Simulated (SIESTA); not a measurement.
## GeSe under changes of volume

One of the cells (22.567 Å³/atom); the others are scaled copies at fixed shape and fractional positions:

```xyz
8
Lattice="10.7900 0.0000 0.0000 0.0000 3.8200 0.0000 0.0000 0.0000 4.3800" Properties=species:S:1:pos:R:3 pbc="T T T"
Se    1.5969    0.9550    2.2031
Se    6.9919    0.9550    4.3669
Se    3.7981    2.8650    0.0131
Se    9.1931    2.8650    2.1769
Ge    9.4844    0.9550    0.4643
Ge    4.0894    0.9550    1.7257
Ge    6.7006    2.8650    2.6543
Ge    1.3056    2.8650    3.9157
```

* Program: SIESTA 5.4.2
* Functional: AM05
* Potentials or basis: PseudoDojo 0.4 standard (PBEsol files)
* Basis: DZP (energy shift 0.002 Ry)
* Grid cutoff: 800 Ry
* Energy shift: 0.002 Ry
* k mesh: 3 × 7 × 6
* Occupations: fermi-dirac, width 0.05 eV
* Spin: no spin polarisation

```csv
volume (Å³/atom),energy over the lowest point (meV/atom),pressure (GPa),gap on the mesh (eV),largest force (eV/Å)
21.213,73.52,9.2,0.55,1.290
21.664,50.52,7.3,0.60,1.083
22.115,?,?,?,?
22.567,18.49,4.2,0.69,0.751
23.018,8.71,2.8,0.73,0.583
23.469,2.62,1.5,0.77,0.440
23.921,0.00,0.4,0.80,0.311
```

Task: What does the run at 22.115 Å³/atom give?

Result: Energy over the lowest point 32.26 meV/atom; pressure 5.7 GPa; gap on the mesh 0.64 eV; largest force 0.914 eV/Å.

Worked out: A Birch-Murnaghan fit of order 3 (a polynomial in V^(-2/3)) to the other rows has its minimum at 24.07 Å³/atom, just outside them, with B0 = V·E''(V) = 58 GPa and B' = 3.4 at fixed shape and positions, which overstates the stiffness. It gives 32.32 meV/atom at 22.115 Å³/atom, against the run's 32.26, and -dE/dV = 5.7 GPa, against 5.7. A straight line through the other rows of the gap, of slope 2.1 eV per unit of ln V, gives 0.64 eV, against the run's 0.64.

Energies are extrapolated to zero smearing.

Caveats: semicore shells carry a single zeta, which can move pressures by several GPa and volumes by a few percent; the potentials were made for another functional, which shifts forces and pressure; an odd mesh through Γ misses points on the zone boundary, where band edges often lie; the basis of atomic orbitals isn't converged, which shifts pressures, moduli and gaps. Spin-orbit coupling on Ge, Se is left out.

Timing: 7 timed runs behind this (AM05 single point; inputs of 8 atoms) took 3.3 to 4.1 min of wall time each (median 3.7 min), on one thread of Arm Neoverse V2. Launch command of the longest: `siesta < GeSe.fdf > GeSe.out 2>&1`. The hosts were shared, so the times are rough.
